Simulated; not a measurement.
AsH3 on a (100) slab of GaN (P6_3mc (No. 186)), 6 planes, outer planes GaN (top) and GaN (bottom), its top face closed with OH (H on the anions), its bottom face closed with H, 1 a cell of 33.3 Å², relaxed and still whole (its atoms last):

```yaml
crystal:
  lattice:
    - [6.39313, 0.00000, 0.00000]
    - [0.00000, 5.20857, 0.00000]
    - [0.00000, 0.00000, 30.31695]
  atoms:
    - { symbol: Ga, position: [0.50000, 0.00081, 0.31216] }
    - { symbol: Ga, position: [0.00000, 0.00081, 0.31216] }
    - { symbol: N, position: [0.50000, 0.62419, 0.31216] }
    - { symbol: N, position: [0.00000, 0.62419, 0.31216] }
    - { symbol: Ga, position: [0.75000, 0.50081, 0.34260] }
    - { symbol: Ga, position: [0.25000, 0.50081, 0.34260] }
    - { symbol: N, position: [0.75000, 0.12419, 0.34260] }
    - { symbol: N, position: [0.25000, 0.12419, 0.34260] }
    - { symbol: Ga, position: [0.75000, 0.00081, 0.40347] }
    - { symbol: Ga, position: [0.25000, 0.00081, 0.40347] }
    - { symbol: N, position: [0.75000, 0.62419, 0.40347] }
    - { symbol: N, position: [0.25000, 0.62419, 0.40347] }
    - { symbol: Ga, position: [0.00000, 0.49987, 0.43447] }
    - { symbol: Ga, position: [0.50004, 0.49938, 0.43411] }
    - { symbol: N, position: [0.00012, 0.12330, 0.43451] }
    - { symbol: N, position: [0.49988, 0.12331, 0.43432] }
    - { symbol: Ga, position: [0.99999, 0.99808, 0.49507] }
    - { symbol: Ga, position: [0.49989, 0.99725, 0.49478] }
    - { symbol: N, position: [0.00053, 0.62368, 0.49552] }
    - { symbol: N, position: [0.50025, 0.62353, 0.49456] }
    - { symbol: Ga, position: [0.25231, 0.50574, 0.52630] }
    - { symbol: Ga, position: [0.74969, 0.50703, 0.52665] }
    - { symbol: N, position: [0.25025, 0.12961, 0.52427] }
    - { symbol: N, position: [0.74931, 0.13002, 0.52394] }
    - { symbol: H, position: [0.50005, 0.09687, 0.26274] }
    - { symbol: H, position: [0.99995, 0.09680, 0.26273] }
    - { symbol: H, position: [0.50002, 0.55708, 0.28041] }
    - { symbol: H, position: [0.99998, 0.55725, 0.28040] }
    - { symbol: O, position: [0.28926, 0.64635, 0.58185] }
    - { symbol: O, position: [0.75284, 0.64295, 0.58278] }
    - { symbol: H, position: [0.16897, 0.61632, 0.60079] }
    - { symbol: H, position: [0.60843, 0.64146, 0.59372] }
    - { symbol: H, position: [0.25021, 0.05305, 0.55565] }
    - { symbol: H, position: [0.75128, 0.05178, 0.55520] }
    - { symbol: As, position: [0.94634, 0.14766, 0.63742] }
    - { symbol: H, position: [0.96933, 0.35949, 0.67224] }
    - { symbol: H, position: [0.70975, 0.13420, 0.64427] }
    - { symbol: H, position: [0.98613, 0.93586, 0.67149] }
```

Theory: DFT PBE+D3(BJ), scalar-relativistic, plane waves, PAW. Settings: cutoff 420 eV, Γ-centred mesh 3×3×1 on the computed 38-atom cell, Gaussian smearing of 0.05 eV; no spin polarisation. The cell repeats along c with a dipole correction in the vacuum.

It binds with 0.37 eV a molecule against the clean slab and the free molecule (no zero-point or thermal terms); its shortest contact is H–H 2.75 Å. Take first-order desorption with no barrier to adsorption, no reaction on the face and an assumed prefactor of 10^13 s⁻¹.

**Question.** How long does a molecule stay at 573 K?

**Answer.** τ = ν⁻¹·exp(E/k_BT) with k_BT = 0.0494 eV: E/k_BT = 7.5, so τ ≈ 2×10^-10 s. At about one hit a site a second (10⁻⁶ mbar) the coverage is near τ × 1 s⁻¹, so a layer needs more than atmospheric pressure.

**Question.** Where does its peak lie in a desorption experiment heated at 2 K/s?

**Answer.** The peak obeys E/(k_B·T_p²) = (ν/β)·exp(−E/k_BT_p). Solving gives T_p ≈ 140 K (E/k_BT_p = 30.8). An error of 0.1 eV in E moves it by about 38 K, and larger molecules have larger prefactors, which lowers it.

**Question.** Is this physisorption or chemisorption?

**Answer.** The tightest contact, As–Ga 4.04 Å, is 1.68 times the sum of covalent radii, and deformation and lateral interaction add up to -0.01 eV; about 0.01 e cross the plane between them. This is physisorption.

Wall times, where recorded: PBE+D3(BJ) cell relaxation (4 atoms), 4.7 s on 8 threads; PBE+D3(BJ) single point (3 runs, 4 to 38 atoms), 9.3 to 68 s each on 4 threads; PBE+D3(BJ) relaxation (3 runs, 34 to 38 atoms), 86 s to 21 min each on 4 to 8 threads. They ran on various Arm Neoverse and Intel Xeon processors. Launch command of the longest: `dft run input.yaml --threads 4 --pin off --max-ram 10240MiB --backend cpu --events-out ev --progress --plain --runs-dir out`. Each time covers all that its run computed. The hosts were shared, and the program was a development build.
